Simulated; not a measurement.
## NbRu: moving Nb off its site

NbRu, P4/mmm, a = 3.000 Å, c = 3.380 Å (as given, not relaxed at this level: 4.6 GPa). The structure is a COD entry; whether it is the stable form wasn't checked. The program: PBEsol, PAW, 420 eV, Γ-centred 16×16×14 mesh on 2 atoms, Gaussian smearing 0.15 eV; no spin polarisation.

```
CELL_PARAMETERS angstrom
3.00000 0.00000 0.00000
0.00000 3.00000 0.00000
0.00000 0.00000 3.38000
ATOMIC_POSITIONS crystal
Nb 0.00000 0.00000 0.00000
Ru 0.50000 0.50000 0.50000
```

Atom 1 (Nb) moves by x along the unit vector (1.000, 0.000, 0.000), with its periodic images; all else is held. y is the free energy of the cell over the start, F the force along the path summed over the moved atoms. Symmetry makes y even in x.

```
 x (Å) y (meV) F (eV/Å)
-0.200        ?         ?
-0.100     24.8      0.49
 0.000      0.0      0.00
 0.025      1.6     -0.12
 0.050      6.2     -0.25
 0.075     14.0     -0.37
 0.125     38.5     -0.60
 0.150     55.0     -0.72
 0.175     74.3     -0.83
```

Q: Fit y = c2 x² + c4 x⁴ to the energies of the other rows, give the force constant, and predict energy and force of the missing row.

A: Least squares on the rows shown. y = 2502 x² − 2505 x⁴. The force constant is 2 c2 = 5.00 eV/Å², for the cell as given, at 4.6 GPa (for all images moving together, not for a lone atom). The force −dy/dx at the missing row is 0.92 eV/Å (computed 0.94). At x = -0.200 the fit asked for gives 96.1 meV. The run gave 96.4 meV, so the fit is 0.3 meV too low, a small miss on the scale of the series.

Cost: 9 of the runs behind this (PBEsol single point; inputs of 2 atoms) needed 11 to 44 s of wall time each (median 31 s), on one thread of Arm Neoverse V1 or Arm Neoverse V2. Launch command: `dft run input.yaml --threads 1 --pin off --max-ram 2560MiB --backend cpu --events-out ev --progress --plain --runs-dir out`. The hosts were shared, and the program was a development build.
